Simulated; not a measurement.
Telling polymorphs of KBiF₆ apart by Bi-209

The numbers come from a DFT calculation (PBE, plane waves and PAW, scalar-relativistic, 420 eV cutoff). Q(Bi-209) = -516.0 mb, I = 9/2. The cells come from the Materials Project (computed, not necessarily observed phases), with the atoms as given. Calculated pressures reach 2 GPa in size and forces 0.4 eV/Å in them. Spin–orbit coupling is left out, which moves gradients at and beside heavy atoms (Bi) by some per cent and at some sites by far more.

**Question.** A calculated Bi-209 parameter set reads: |C_Q| = 32.6 MHz, η = 0.66. Which structure does it belong to?
A. P-4c2, 16 atoms in the cell run; Bi site: 6 F at 2.05–2.06 Å
B. Ia-3, 32 atoms in the cell run; Bi site: 6 F at 2.02 Å

**Answer.** A. KBiF6 in P-4c2 gives |C_Q| = 32.6 MHz, η = 0.66; there Bi has 6 F at 2.05–2.06 Å. KBiF6 in Ia-3 gives |C_Q| = 49.2 MHz, η = 0.00; there Bi has 6 F at 2.02 Å.

Of two timed runs behind this (inputs of 16 to 32 atoms), the shorter took 26 s of wall time and the longer 66 s, on one thread of Arm Neoverse V2. The hosts were shared, so the times are rough. The program was a development build.
